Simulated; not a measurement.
The system is SnSeS.

```
CELL_PARAMETERS angstrom
3.76020 0.00000 0.00000
-1.88010 3.25643 0.00000
0.00000 0.00000 6.36403
ATOMIC_POSITIONS crystal
Sn 0.33333 0.66667 0.00765
Se 0.00000 0.00000 0.75771
S 0.66667 0.33333 0.23464
```

The cell comes from a database or a generator and needn't be the stable form of this composition.

Base run:

- Program: an electronic-structure code
- Functional: HSE06
- Potentials or basis: built-in PAW
- Cutoff: 420 eV (not typed: the program's choice for these potentials)
- k mesh: 6 × 6 × 4
- Occupations: fermi-dirac, width 0.05 eV
- Spin: no spin polarisation

Its results: band gap on the k mesh 1.70 eV, indirect (least direct gap 2.19 eV); pressure -0.9 GPa; largest force 0.225 eV/Å.

**Question.** The run is repeated on the same cell with these changes: functional from HSE06 to PBE0. What comes out?

**Answer.** Band gap on the k mesh 2.37 eV, indirect (least direct gap 2.83 eV); pressure -1.0 GPa; largest force 0.247 eV/Å.

Caveats: spin-orbit coupling is left out, which moves the levels of the heavy elements; this functional lacks dispersion, which binds the layers, so the pressure and a relaxed spacing across them are unreliable; the PAW data sets come from PBE, with cores solved anew for the run's functional, which leaves a small shift of forces and pressure; the thresholds are loose for stress.

Wall times with 3 atoms in the input: HSE06 band structure, 73 s; PBE0 band structure, 91 s. They ran on one NVIDIA H100 GPU, with 2 threads of AMD EPYC 7R13 (Zen 3). The times give a sense of scale, and aren't a controlled comparison. The hosts were shared, and the program was a development build.
